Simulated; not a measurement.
Ta2O5:

```
Ta O
1.0
     3.40078    0.00000    0.00000
    -0.00806    3.86025    0.00000
    -0.69986   -0.10829    8.18171
Ta O
2 5
Direct
  0.51129 0.99623 0.53826
  0.90726 0.00856 0.98015
  0.58029 0.00034 0.77399
  0.98289 0.98619 0.43012
  0.47247 0.00858 0.10143
  0.49368 0.49348 0.54791
  0.99212 0.50661 0.95813
```

The cell comes from a database or a generator and needn't be the stable form of this composition.

| Property | Result |
| --- | --- |
| Program | unnamed code |
| Task | relaxation of cell and atoms |
| Functional | PBEsol |
| Potentials or basis | built-in PAW |
| Cutoff | 420 eV (not typed: the program's choice for these potentials) |
| k mesh | 8 × 7 × 4 |
| Occupations | fermi-dirac, width 0.05 eV |
| Spin | no spin polarisation |
| Hubbard terms | Ta d U = 8 eV |

At the start: volume 15.34 Å³/atom.

How do energy, volume and symmetry change on relaxing?

It ends after 20 steps and the volume is 14.06 Å³/atom (-8.4 %); space group Cmmm (No. 65, to 0.05 Å).

Step by step:
```
step  energy change (eV)  largest force (eV/Å)  volume (Å³)
   1              0.0000                0.3693       107.41
   2             -0.0432                0.2037       104.94
   3             -0.0902                0.3089       100.97
   4             -0.2534                0.6243        98.22
   5             -0.5886                1.3637        95.00
   6             -0.7431                2.1954        91.42
   7             -0.8742                1.1177        97.83
   8             -1.1210                0.5447        95.71
   9             -1.1797                0.2024        96.50
  10             -1.2276                0.1775        97.41
  11             -1.2438                0.0232        97.67
  12             -1.2438                0.0241        97.69
  13             -1.2439                0.0013        97.69
  14             -1.3534                0.0083        97.69
  15             -1.3659                0.0783        98.71
  16             -1.3687                0.0134        98.38
  17             -1.3689                0.0037        98.35
  18             -1.3731                0.0034        98.35
  19             -1.3731                0.0008        98.39
  20             -1.3733                0.0008        98.39
```

Final structure:
```yaml
crystal:
  lattice:
    - [3.88014, 0.00527, -0.27608]
    - [-0.00322, 3.87197, 0.02862]
    - [-1.46287, -0.05044, 6.65240]
  atoms:
    - { symbol: Ta, position: [0.55861, 0.00000, 0.46836] }
    - { symbol: Ta, position: [0.85283, 0.00000, 0.05450] }
    - { symbol: O, position: [0.70572, 0.00000, 0.76143] }
    - { symbol: O, position: [0.01872, 0.00000, 0.38845] }
    - { symbol: O, position: [0.39270, 0.00000, 0.13440] }
    - { symbol: O, position: [0.55487, 0.50000, 0.46231] }
    - { symbol: O, position: [0.85656, 0.50000, 0.06055] }
```

Caveat: the plane-wave basis is chosen anew once the cell has moved, so the energies of steps on either side of that aren't comparable; the pressure holds a Pulay correction of +0.6 GPa for the finite cutoff; the PAW data sets come from PBE, with cores solved anew for the run's functional, which leaves a small shift of forces and pressure.

Run time: the PBEsol+U cell relaxation behind this (7 atoms in its input) took 4.2 min (wall time) on 4 threads of Arm Neoverse V2, with a peak memory of 0.83 GiB. Launch command: `dft run input.yaml --threads 4 --pin off --max-ram 11264MiB --backend cpu --events-out ev --progress --plain --runs-dir out`. The host was shared with other jobs. The program was a development build.
